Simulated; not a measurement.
**GaAs: changes ranked by their effect on the pressure**

```yaml
crystal:
  lattice:
    - [0.00000, 2.82685, 2.82685]
    - [2.82685, 0.00000, 2.82685]
    - [2.82685, 2.82685, 0.00000]
  atoms:
    - { symbol: Ga, position: [0.00000, 0.00000, 0.00000] }
    - { symbol: As, position: [0.75000, 0.75000, 0.75000] }
```

Atoms are numbered in the order listed.

The cell is COD entry 9008845, as deposited and not checked against the literature; nothing was relaxed.

Method: DFT, PBE, all-electron LAPW, scalar-relativistic.

Sampling and basis: a Γ-centred 11×11×11 k mesh, Fermi–Dirac smearing of 0.05 eV, basis error target 0.5 meV/atom, no spin polarisation.

In this reference run the pressure is 3.3 GPa (positive in compression). Each change below is made alone, on the same k mesh, with fractional coordinates held unless an atom is moved; x, y and z are the Cartesian axes.

(1) Order the changes by the shift of the pressure, most negative first.
A. volume scaled by 0.98
B. functional lda
C. functional pbesol
D. volume scaled by 0.99
E. volume scaled by 1.01
F. equal xy, yz and zx engineering shear strains of -2 %

Answers

(1) B (-5.1 GPa), C (-3.1 GPa), E (-0.7 GPa), F (+0.1 GPa), D (+0.8 GPa), A (+1.6 GPa).

Timing: 7 timed runs behind this (inputs of 2 atoms) took 22 to 60 s of wall time each (median 37 s), on one thread of Arm Neoverse V1 or Intel Xeon 6975P-C (Granite Rapids). Launch command of the longest: `dft run input.yaml --threads 1 --pin off --max-ram 2048MiB --backend cpu --events-out ev --progress --plain --runs-dir out`. The hosts were shared, and the program was a development build.
